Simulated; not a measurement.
## NbTe2: equation of state with PBE

Crystal: NbTe2.

```xyz
3
Lattice="3.7205 0.0000 0.0000 -1.8602 3.2220 0.0000 0.0000 0.0000 7.1483" Properties=species:S:1:pos:R:3 pbc="T T T"
Te    0.0000    2.1480    1.8183
Te    1.8602    1.0740    5.3300
Nb    0.0000    0.0000    0.0000
```

Measurements of this composition are mostly on another form, of space group No. 12.

| Quantity | Value |
| --- | --- |
| Program | unnamed code |
| Task | equation of state |
| Functional | PBE |
| Potentials or basis | all-electron LAPW, scalar-relativistic |
| Basis error allowed | 0.001 eV/atom |
| k mesh | 8 × 8 × 4 |
| Occupations | fermi-dirac, width 0.05 eV |
| Spin | no spin polarisation |

```
Equilibrium volume                        : 28.44 Å³/atom
Bulk modulus at fixed shape and positions : 75 GPa
Pressure derivative of the bulk modulus   : 4.4
```

Energy against volume, from the lowest point:
| volume (Å³/atom) | energy (meV/atom) |
| --- | --- |
| 26.849 | 23.15 |
| 27.421 | 9.11 |
| 27.992 | 1.62 |
| 28.563 | 0.00 |
| 29.134 | 3.64 |
| 29.706 | 12.02 |
| 30.277 | 24.64 |

All runs of the series together: 3.9 min on 2 threads of Intel(R) Xeon(R) Processor @ 2.50GHz (Skylake/Cascade Lake) (shared host).

Caveat: the cell was scaled at fixed shape and fractional positions, which overstates the stiffness of a crystal with free parameters, most of all of layers and chains; this functional lacks dispersion, which binds the layers, so the pressure and a relaxed spacing across them are unreliable. The run has no spin-orbit coupling, so splittings on Te are missing.
